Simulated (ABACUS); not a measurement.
# GaP (P6_3mc) in ABACUS: single point with AM05

Aim: the single point of GaP with AM05.

Program: ABACUS 3.10.1. These are calculated values, not measurements. Logs are shortened: lines on timing, memory, paths and dates and some standing lists are left out, and cuts for length are marked.

### Step 1. The crystal as given

It takes space group P6_3mc (No. 186, hexagonal). The conventional cell has a = 3.842 Å, b = 3.842 Å, c = 6.333 Å, α = 90.00°, β = 90.00°, γ = 120.00°. Ga (site symmetry 3m) has 4 P at 2.36 to 2.37 Å as nearest neighbours. P (site symmetry 3m) has 4 Ga at 2.36 to 2.37 Å as nearest neighbours.

Measurements of this composition are mostly on another form, of space group No. 216.

### Step 2. Single point, AM05

Input file INPUT:

```
INPUT_PARAMETERS
suffix              GaP
calculation         scf
basis_type          pw
pseudo_dir          ./
symmetry            1
dft_functional      GGA_X_AM05+GGA_C_AM05
ecutwfc             114
pseudo_rcut         10
nspin               1
nbands              38
ks_solver           dav
smearing_method     fd
smearing_sigma      0.00367493
scf_thr             1e-08
scf_nmax            100
mixing_type         broyden
mixing_beta         0.7
cal_force           1
cal_stress          1
out_chg             1
kpar                4
```

Input file STRU:

```
ATOMIC_SPECIES
Ga 69.7230 Ga.upf
P 30.9738 P.upf

LATTICE_CONSTANT
1.8897261246

LATTICE_VECTORS
3.8417188846 0.0000000000 0.0000000000
-1.9208594423 3.3270261483 0.0000000000
0.0000000000 0.0000000000 6.3329327300

ATOMIC_POSITIONS
Cartesian

Ga
0.0
2
-0.0000000002 2.2180174323 0.0003450815 1 1 1
1.9208594425 1.1090087160 3.1668114465 1 1 1

P
0.0
2
-0.0000000002 2.2180174323 2.3681717595 1 1 1
1.9208594425 1.1090087160 5.5346381245 1 1 1
```

Input file KPT:

```
K_POINTS
0
Gamma
6 6 3 0 0 0
```

Potentials or basis: PseudoDojo NC SR 0.5 PBE stringent, plane waves.

Run with:

```bash
OMP_NUM_THREADS=1 mpirun -np 4 abacus > log
```

running log:

```text
ABACUS v3.10.1

               Atomic-orbital Based Ab-initio Computation at UStc

 ------------------------------------------------------------------------------------

 READING GENERAL INFORMATION
                           global_out_dir = OUT.GaP/
                           global_in_card = INPUT
                               pseudo_dir = ./
                              orbital_dir =
                                    DSIZE = 4
                                    GSIZE = 1

 READING UNITCELL INFORMATION
                                    ntype = 2
                  lattice constant (Bohr) = 1.88973
              lattice constant (Angstrom) = 1

 READING ATOM TYPE 1
                               atom label = Ga
                      L=0, number of zeta = 1
                      L=1, number of zeta = 1
                      L=2, number of zeta = 1
             number of atom for this type = 2

 READING ATOM TYPE 2
                               atom label = P
                      L=0, number of zeta = 1
                      L=1, number of zeta = 1
                      L=2, number of zeta = 1
             number of atom for this type = 2

                        TOTAL ATOM NUMBER = 4
CARTESIAN COORDINATES ( UNIT =       1.889726124600 Bohr ).
    atom                   x                   y                   z     mag                  vx                  vy                  vz
tauc_Ga1           -0.0000000002        2.2180174323        0.0003450815  0.0000        0.0000000000        0.0000000000        0.0000000000
tauc_Ga2            1.9208594425        1.1090087160        3.1668114465  0.0000        0.0000000000        0.0000000000        0.0000000000
tauc_P1           -0.0000000002        2.2180174323        2.3681717595  0.0000        0.0000000000        0.0000000000        0.0000000000
tauc_P2            1.9208594425        1.1090087160        5.5346381245  0.0000        0.0000000000        0.0000000000        0.0000000000

                          Volume (Bohr^3) = 546.24
                             Volume (A^3) = 80.9443

 Lattice vectors: (Cartesian coordinate: in unit of a_0)
             +3.84172                  +0                  +0
             -1.92086            +3.32703                  +0
                   +0                  +0            +6.33293
 Reciprocal vectors: (Cartesian coordinate: in unit of 2 pi/a_0)
              +0.2603           +0.150284                  -0
                   -0           +0.300569                  -0
                   +0                  -0           +0.157905
 The esolver type has been set to : ksdft_pw

                PAO radial cut off (Bohr) = 10

 Read in pseudopotential file is Ga.upf
                     pseudopotential type = NC
          exchange-correlation functional = PBE
                 nonlocal core correction = 1
                        valence electrons = 21
                                     lmax = 2
                           number of zeta = 5
                     number of projectors = 6
                           L of projector = 0
                           L of projector = 0
                           L of projector = 1
                           L of projector = 1
                           L of projector = 2
                           L of projector = 2
 XC functional updated to : GGA_X_AM05+GGA_C_AM05
          exchange-correlation functional = GGA_X_AM05+GGA_C_AM05
                PAO radial cut off (Bohr) = 10

 Read in pseudopotential file is P.upf
                     pseudopotential type = NC
          exchange-correlation functional = PBE
                 nonlocal core correction = 1
                        valence electrons = 5
                                     lmax = 2
                           number of zeta = 2
                     number of projectors = 6
                           L of projector = 0
                           L of projector = 0
                           L of projector = 1
                           L of projector = 1
                           L of projector = 2
                           L of projector = 2
 XC functional updated to : GGA_X_AM05+GGA_C_AM05
          exchange-correlation functional = GGA_X_AM05+GGA_C_AM05
     initial pseudo atomic orbital number = 34

 SETUP THE ELECTRONS NUMBER
            electron number of element Ga = 21
      total electron number of element Ga = 42
             electron number of element P = 5
       total electron number of element P = 10
            AUTOSET number of electrons:  = 52
                           occupied bands = 26
                                   NBANDS = 38
                                   NLOCAL = 36

%%%%%%%%%%%%%%%%%%%%%%%%%%%%%%%%%%%%%%%%%%%%%%%%%%%%%%%%%%%%%%%%%%%%%%%%%%%%%%%%%%%%%%%%%%%%%%%%%%%%%%%%%%
 Warning: the number of valence electrons in pseudopotential > 3 for Ga: [Ar] 3d10 4s2 4p1
 Pseudopotentials with additional electrons can yield (more) accurate outcomes, but may be less efficient.
 If you're confident that your chosen pseudopotential is appropriate, you can safely ignore this warning.
%%%%%%%%%%%%%%%%%%%%%%%%%%%%%%%%%%%%%%%%%%%%%%%%%%%%%%%%%%%%%%%%%%%%%%%%%%%%%%%%%%%%%%%%%%%%%%%%%%%%%%%%%%

 SETUP THE PLANE WAVE BASIS
 energy cutoff for charge/potential (unit:Ry) = 456
            fft grid for charge/potential = [ 50, 50, 81 ]
                        fft grid division = [ 1, 1, 1 ]
        big fft grid for charge/potential = [ 50, 50, 81 ]
                                     nbxx = 202500
                                     nrxx = 202500

 SETUP PLANE WAVES FOR CHARGE/POTENTIAL
                    number of plane waves = 89751
                         number of sticks = 1651

 PARALLEL PW FOR CHARGE/POTENTIAL
     PROC   COLUMNS(POT)             PW
        1           1651          89751
 --------------- sum -------------------
        1           1651          89751
                            number of |g| = 3921
                                  max |g| = 41.2463
                                  min |g| = 0
[... 40 lines left out ...]
                                       S3 = 0
                                       S4 = 0
                                       S6 = 0
                              POINT GROUP = C_3v
                                       C2 = 1
                                       C3 = 2
                                       C4 = 0
                                       C6 = 2
                                       S1 = 6
                                       S3 = 0
                                       S4 = 0
                                       S6 = 0
               POINT GROUP IN SPACE GROUP = C_6v

 SETUP K-POINTS
                                    nspin = 1
                   Input type of k points = Monkhorst-Pack(Gamma)
                                   nkstot = 108
                       right hand lattice = 1
(for reciprocal lattice: )
                             BRAVAIS TYPE = 4
                     BRAVAIS LATTICE NAME = 04. Hexagonal cell
                                    ibrav = 4
                       right hand lattice = 1
(for k-lattice: )
                             BRAVAIS TYPE = 4
                     BRAVAIS LATTICE NAME = 04. Hexagonal cell
                                    ibrav = 4
                       right hand lattice = 1
                        ROTATION MATRICES = 24
                               nkstot_ibz = 14
K-POINTS REDUCTION ACCORDING TO SYMMETRY
     IBZ    DIRECT_X    DIRECT_Y    DIRECT_Z  WEIGHT  ibz2bz
       1  0.00000000  0.00000000  0.00000000  0.0093       0
       2 -0.16666667  0.16666667  0.00000000  0.0556       1
       3 -0.33333333  0.33333333  0.00000000  0.0556       2
       4  0.50000000  0.50000000  0.00000000  0.0278       3
       5 -0.16666667  0.33333333  0.00000000  0.0556       7
       6  0.50000000  0.33333333  0.00000000  0.1111       8
       7  0.33333333  0.33333333  0.00000000  0.0185      14
       8  0.00000000  0.00000000  0.33333333  0.0185      36
       9 -0.16666667  0.16666667  0.33333333  0.1111      37
      10 -0.33333333  0.33333333  0.33333333  0.1111      38
      11  0.50000000  0.50000000  0.33333333  0.0556      39
      12 -0.16666667  0.33333333  0.33333333  0.1111      43
      13  0.50000000  0.33333333  0.33333333  0.2222      44
      14  0.33333333  0.33333333  0.33333333  0.0370      50

                               nkstot now = 14
[... K-POINTS DIRECT COORDINATES: 14 rows ...]

           k-point number in this process = 4
       minimum distributed K point number = 3
[... stars of the k points ...]

[... K-POINTS CARTESIAN COORDINATES: 4 rows ...]

[... K-POINTS DIRECT COORDINATES: 4 rows ...]

 SETUP PLANE WAVES FOR WAVE FUNCTIONS
     energy cutoff for wavefunc (unit:Ry) = 114
              fft grid for wave functions = [ 50, 50, 81 ]
                    number of plane waves = 14197
                         number of sticks = 499

 PARALLEL PW FOR WAVE FUNCTIONS
     PROC   COLUMNS(POT)             PW
        1            499          14197
 --------------- sum -------------------
        1            499          14197

 SETUP NONLOCAL PSEUDOPOTENTIALS IN PLANE WAVE BASIS
 Ga non-local projectors:
 projector 1 L=0
 projector 2 L=0
 projector 3 L=1
 projector 4 L=1
 projector 5 L=2
 projector 6 L=2
 P non-local projectors:
 projector 1 L=0
 projector 2 L=0
 projector 3 L=1
 projector 4 L=1
 projector 5 L=2
 projector 6 L=2
      TOTAL NUMBER OF NONLOCAL PROJECTORS = 72

 Init Non-Local PseudoPotential table :
 Init Non-Local-Pseudopotential done.

                                     npwx = 11285

 Make real space PAO into reciprocal space.
       max mesh points in Pseudopotential = 1001
     dq(describe PAO in reciprocal space) = 0.01
                                    max q = 1286

 number of pseudo atomic orbitals for Ga is 5
WARNING: norm of atomic wavefunction # 4 of atomic type Ga is 0.999997, renormalized
WARNING: norm of atomic wavefunction # 5 of atomic type Ga is 0.998668, renormalized

 number of pseudo atomic orbitals for P is 2
WARNING: norm of atomic wavefunction # 2 of atomic type P is 0.999977, renormalized

 -------------------------------------------
 SELF-CONSISTENT
 -------------------------------------------
                                 init_chg = atomic

 PW ALGORITHM --------------- ION=   1  ELEC=   1--------------------------------

 Notice: Threshold on eigenvalues was too large.
 hsover_error=0.52 > DRHO=0.150347
 Origin diag ethr = 0.01
 New diag ethr = 0.000289128

 Density error is 0.152460790914
                          Error Threshold = 0.00028912841057
----------------------------------------------------------
     Energy           Rydberg                 eV
----------------------------------------------------------
 E_KohnSham     -1019.4402280273     -13870.1958715901
 E_Harris       -1026.9628253926     -13972.5460595183
 E_Fermi        0.6265312819         8.5243954089
----------------------------------------------------------
[... 63 lines left out ...]
 Density error is 8.18659581431e-09
                          Error Threshold = 1.57681720584e-10
----------------------------------------------------------
     Energy           Rydberg                 eV
----------------------------------------------------------
 E_KohnSham     -1019.4762457620     -13870.6859180111
 E_KS(sigma->0) -1019.4762457575     -13870.6859179500
 E_Harris       -1019.4752505579     -13870.6723775653
 E_band         -120.9787324733      -1646.0000984548
 E_one_elec     -927.0006583082      -12612.4910027421
 E_Hartree      464.6894102019       6322.4237790057
 E_xc           -109.8756851543      -1494.9353897530
 E_Ewald        -447.2893124924      -6085.6833043996
 E_entropy(-TS) -0.0000000090        -0.0000001221
 E_descf        0.0000000000         0.0000000000
 E_exx          0.0000000000         0.0000000000
 E_Fermi        0.6576459488         8.9477321696
----------------------------------------------------------

 charge density convergence is achieved
 final etot is -13870.685918 eV
 EFERMI = 8.9477321696 eV

 STATE ENERGY(eV) AND OCCUPATIONS    NSPIN == 1
 1/4 kpoint (Cartesian) = 0.0000 0.0000 0.0000 (11285 pws)
       1       -135.121      0.0185185
       2       -135.121      0.0185185
       3       -85.8328      0.0185185
       4       -85.8328      0.0185185
       5       -85.8317      0.0185185
       6       -85.8317      0.0185185
[... 150 lines left out ...]
      37        19.6949        0.00000
      38        19.8681        0.00000

------------------------------------------------------------------------------------------
 TOTAL-FORCE (eV/Angstrom)
------------------------------------------------------------------------------------------
                       Ga1         0.0000000000         0.0000000000        -0.0037218332
                       Ga2         0.0000000000         0.0000000000        -0.0037218332
                        P1         0.0000000000         0.0000000000         0.0037218332
                        P2         0.0000000000         0.0000000000         0.0037218332
------------------------------------------------------------------------------------------

----------------------------------------------------------------
 TOTAL-STRESS (KBAR)
----------------------------------------------------------------
        -2.7706404282        -0.0000000000         0.0000000000
         0.0000000000        -2.7706404281         0.0000000000
         0.0000000000        -0.0000000000        -4.1713818393
----------------------------------------------------------------
 TOTAL-PRESSURE: -3.237554 KBAR

 --------------------------------------------
 !FINAL_ETOT_IS -13870.6859180110968737 eV
 --------------------------------------------
```

Wall time 31 s (4 MPI ranks of Intel Xeon Platinum 8375C at 2.90GHz (Ice Lake), shared host); peak memory 0.92 GiB.

Results:

```yaml
Free_energy: -13870.6859 eV
Pressure: -0.3 GPa
Largest_force: 0.004 eV/Å
Band_gap_on_the_k_mesh: 1.28 eV, direct
```

Forces on the atoms (eV/Å):
```
Ga   0.000  0.000 -0.004
Ga   0.000  0.000 -0.004
P    0.000  0.000  0.004
P    0.000  0.000  0.004
```

Levels at points of the mesh, in eV from the valence-band top:
| k point | band 23 | band 24 | band 25 | band 26 | band 27 | band 28 | band 29 | band 30 |
| --- | --- | --- | --- | --- | --- | --- | --- | --- |
| (0.00, 0.00, 0.00) | -1.26 | -0.19 | 0.00 | 0.00 | 1.28 | 1.76 | 3.57 | 3.57 |
| (0.50, 0.50, 0.00) | -4.25 | -2.79 | -2.51 | -1.23 | 1.45 | 2.80 | 3.77 | 4.56 |

Caveat: the potentials were made for another functional, which shifts forces and pressure; an odd mesh through Γ misses points on the zone boundary, where band edges often lie.
